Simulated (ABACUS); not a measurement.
Runs of ABACUS 3.10.1 on NbIr. Symmetry: P4/mmm, No. 123, tetragonal system. Conventional cell: a = 2.850 Å, b = 2.850 Å, c = 3.861 Å, α = 90.00°, β = 90.00°, γ = 90.00°. Around Ir (site symmetry 4/mmm) lie 8 Nb at 2.79 Å and 4 Ir at 2.85 Å. Nb (site symmetry 4/mmm) is surrounded by 8 Ir at 2.79 Å and 4 Nb at 2.85 Å. 

```tsv
task	potentials or basis	cell	gap on the mesh (eV)	pressure (GPa)	V0 of scaled cells (Å³/atom)	B0 (GPa)
equation of state	PseudoDojo NC SR 0.4.1 PBE standard, TZDP LCAO (the cutoffs set its grid)	as given	-	-	(b)	261
single point	PseudoDojo NC SR 0.4.1 PBE standard, DZP LCAO (the cutoffs set its grid)	atoms moved at random, drawn with an rms of 0.05 Å	none	7.3	-	-
single point	PseudoDojo NC SR 0.4.1 PBE standard, DZP LCAO (the cutoffs set its grid)	as given	none	7.1	-	-
single point	PseudoDojo NC SR 0.4.1 PBE standard, TZDP LCAO (the cutoffs set its grid)	as given	none	6.3	-	-
equation of state	PseudoDojo NC SR 0.4.1 PBE standard, DZP LCAO (the cutoffs set its grid)	as given	-	-	16.10	(a)
```

Alike in all rows: level PBE; no spin polarisation; k mesh 9 × 9 × 7; cutoff (eV) 1361; smearing fermi-dirac 0.05 eV.

Estimate the missing entries.

(a) 256; (b) 16.05.

Caveats: the atomic orbitals were generated for these runs and aren't a published set; the basis of atomic orbitals isn't converged, which shifts pressures, moduli and gaps; the cell was scaled at fixed shape and fractional positions, which overstates the stiffness of a crystal with free parameters, most of all of layers and chains (some runs).

A k mesh can miss the band edges, and the runs leave out spin-orbit coupling on Ir, Nb.

A gap of «none» marks a metal or a gap under the smearing width.

Wall times with 2 atoms in the input: PBE single point (3 runs), 10 to 19 s each; PBE equation of state (2 runs), 56 to 80 s each. They ran on 4 MPI ranks of Intel Xeon Platinum 8488C (Sapphire Rapids). Launch command: `OMP_NUM_THREADS=1 mpirun -np 4 abacus > log`. The times give a sense of scale, and aren't a controlled comparison. The hosts were shared, so the times are rough.
